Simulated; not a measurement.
# Polymorphs of AlAg2

These are results of DFT PBE, scalar-relativistic, plane waves, PAW, not measurements. Settings: cutoff 420 eV, Γ-centred meshes no coarser than 0.19 Å⁻¹ for metals and 0.3 Å⁻¹ for insulators (2π included), Gaussian smearing.

These are static lattice energies at zero pressure. Only the structures computed here compete, so a lower one can exist. For metals, differences of a few meV/atom aren't resolved. No run is spin-polarised.

```
#                    started from       space group  atoms  V (Å³/atom)  ΔE (meV/atom)  gap on mesh (eV)
1                   database cell     Cmcm (No. 63)      6         16.9              0              0.00
2  sites of a reported TbCd2 cell  P6/mmm (No. 191)      3         17.6            146              0.00
```

The lowest structure: Space group Cmcm (No. 63), orthorhombic, a = 8.909 Å, b = 4.936 Å, c = 4.617 Å. Around Al lie 10 Ag at 2.79–3.03 Å and 2 Al at 2.93 Å; Ag has 5 Al at 2.79–3.03 Å and 7 Ag at 2.85–2.97 Å. Its energy against the elements is -0.08 eV/atom. Energies over the elements count from the lowest elemental structures computed at the same level, with no empirical corrections.

Space group Cmcm (No. 63). a = 8.909 Å, b = 4.936 Å, c = 4.617 Å, α = 90.00°, β = 90.00°, γ = 90.00°
| atom | site | symmetry | x | y | z |
| --- | --- | --- | --- | --- | --- |
| Al | 4c | m2m | 0.0000 | 0.1826 | 0.7500 |
| Ag | 8g | ..m | 0.6601 | 0.1887 | 0.7500 |

The second: Space group P6/mmm (No. 191), hexagonal, a = 4.689 Å, c = 2.774 Å. Al is coordinated by 2 Al at 2.77 Å and 12 Ag at 3.04 Å; Ag is coordinated by 5 Ag at 2.71–2.77 Å and 6 Al at 3.04 Å.

Run times: 7 of the runs behind this took 1.9 s to 3.8 min of wall time each (median 34 s), on one thread of Arm Neoverse V1 or Intel Xeon Platinum 8375C (Ice Lake), where recorded. Launch command of the longest: `dft run input.yaml --threads 1 --pin off --max-ram 2560MiB --backend cpu --events-out ev --progress --plain --runs-dir out`. Some hosts were shared with other jobs. The program was a development build.
